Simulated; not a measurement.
Crystal: TiMo.

```
Mo Ti
1.0
     1.59357   -2.36042    0.00000
     1.59357    2.36042    0.00000
     0.00000    0.00000    4.25072
Mo Ti
1 1
Direct
  0.00000 0.00000 0.00000
  0.50000 0.50000 0.50000
```

The cell comes from a database or a generator and needn't be the stable form of this composition.

- Program: an electronic-structure code
- Task: relaxation of cell and atoms
- Functional: HSEsol
- Potentials or basis: built-in PAW
- Cutoff: 420 eV (not typed: the program's choice for these potentials)
- k mesh: 5 × 5 × 3
- Occupations: fermi-dirac, width 0.05 eV
- Spin: no spin polarisation

At the start: volume 15.99 Å³/atom.

Problem. Where does the relaxation end?

Solution. It ends after 8 steps and the volume is 15.15 Å³/atom (-5.3 %); space group Cmmm (No. 65, to 0.05 Å).

The path:
```csv
step,energy change (eV),largest force (eV/Å),volume (Å³)
1,0.0000,0.0000,31.98
2,-0.0056,0.0000,28.78
3,-0.0604,0.0000,30.45
4,-0.0614,0.0000,30.30
5,-0.0622,0.0000,30.28
6,-0.0622,0.0000,30.28
7,-0.0622,0.0000,30.29
8,-0.0619,0.0000,30.29
```

Final structure:
```xyz
2
Lattice="1.6020 -2.3077 0.0000 1.6020 2.3077 0.0000 0.0000 0.0000 4.0969" Properties=species:S:1:pos:R:3 pbc="T T T"
Mo    0.0000    0.0000    0.0000
Ti    1.6020    0.0000    2.0484
```

Caveat: the k mesh is coarse (spacing up to 0.49 Å⁻¹), so the values aren't converged, least of all with exact exchange; the plane-wave basis is chosen anew once the cell has moved, so the energies of steps on either side of that aren't comparable; the PAW data sets come from PBE, with cores solved anew for the run's functional, which leaves a small shift of forces and pressure.

Run time: the HSEsol cell relaxation behind this (2 atoms in its input) took 77 s on 2 threads of Arm Neoverse V1, with a peak memory of 0.74 GiB. Launch command: `dft run input.yaml --threads 2 --pin off --max-ram 5632MiB --backend cpu --events-out ev --progress --plain --runs-dir out`. The host was shared, so the time is rough. The program was a development build.
